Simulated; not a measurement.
Computed with an electronic-structure code, DFT PBE, scalar-relativistic, plane waves, PAW, and for the lanthanide a 4f-in-core norm-conserving potential. Cutoff 770 eV, Γ-centred meshes of about 0.25 Å⁻¹ or finer for metals and 0.3 Å⁻¹ for insulators (2π included), Gaussian smearing. No spin polarisation.

These are static total energies at zero pressure.

Compare these two cells of ErB2C2, each relaxed at this level.

1.

```
Er B C
1.0
     2.85292    0.00000    0.00000
    -1.42646    2.47070    0.00000
     0.00000    0.00000    7.61574
Er B C
1 2 2
Direct
  0.00000 0.00000 0.50000
  0.33333 0.66667 0.77400
  0.66667 0.33333 0.22600
  0.33333 0.66667 0.24071
  0.66667 0.33333 0.75929
```

2.

```
Er B C
1.0
     2.95195    0.00000    0.00000
    -1.47597    2.55646    0.00000
     0.00000    0.00000    5.71181
Er B C
1 2 2
Cartesian
  0.0000 0.0000 0.0000
  0.0000 1.7043 3.5954
  1.4760 0.8522 2.1164
  0.0000 1.7043 1.8266
  1.4760 0.8522 3.8852
```

Problem. Which would you expect to be lower, and how large is the difference?

Solution. Cell 2 is lower, by 40 meV/atom. Cell 1 has space group P-3m1 (No. 164), 10.7 Å³/atom and no gap on its mesh; cell 2 has space group P-3m1 (No. 164), 8.6 Å³/atom and no gap. The shortest distance is 1.65 Å (B–C) in cell 1 and 1.73 Å (B–C) in cell 2. In cell 1, around Er lie 6 C at 2.57 Å, 6 B at 2.66 Å and 6 Er at 2.85 Å; around B lie 3 C at 1.65 Å and 3 Er at 2.66 Å; around C lie 3 B at 1.65 Å and 3 Er at 2.57 Å. In cell 2, around Er lie 6 C at 2.50 Å and 6 B at 2.72 Å; around B lie 4 C at 1.73–1.77 Å, 3 B at 2.26 Å and 3 Er at 2.72 Å; C has 4 B at 1.73–1.77 Å and 3 Er at 2.50 Å. Both come from trial cells of a structure search. A cell as deposited in COD, relaxed alike to P4/mbm, lies 0.44 eV/atom below the lower of the two.

In P-3m1 at 10.7 Å³/atom, P-3m1 at 8.6 Å³/atom an odd number of valence electrons (the lanthanide is held trivalent, its 4f shell in the core) allows no gap without spin; another valence of the lanthanide, a larger cell or a magnetic state could open one. With atoms moved at random, cell 2 came back. Cell 1 had no clear such test and can be a saddle point.

The lanthanide is trivalent by construction, without f bands, f moments or other valences.

Wall time of the runs, where recorded: PBE cell relaxation (3 runs, 5 to 10 atoms), 14 s to 2.1 min each on one thread; PBE phonon run, 4.8 min on 3 threads. They ran on Intel Xeon 6975P-C (Granite Rapids). Launch command of the longest: `dft run input.yaml --threads 3 --pin off --max-ram 8448MiB --backend cpu --events-out ev --progress --plain --runs-dir out`. Each time covers all that its run computed. The hosts were shared, so the times are rough. The program was a development build.
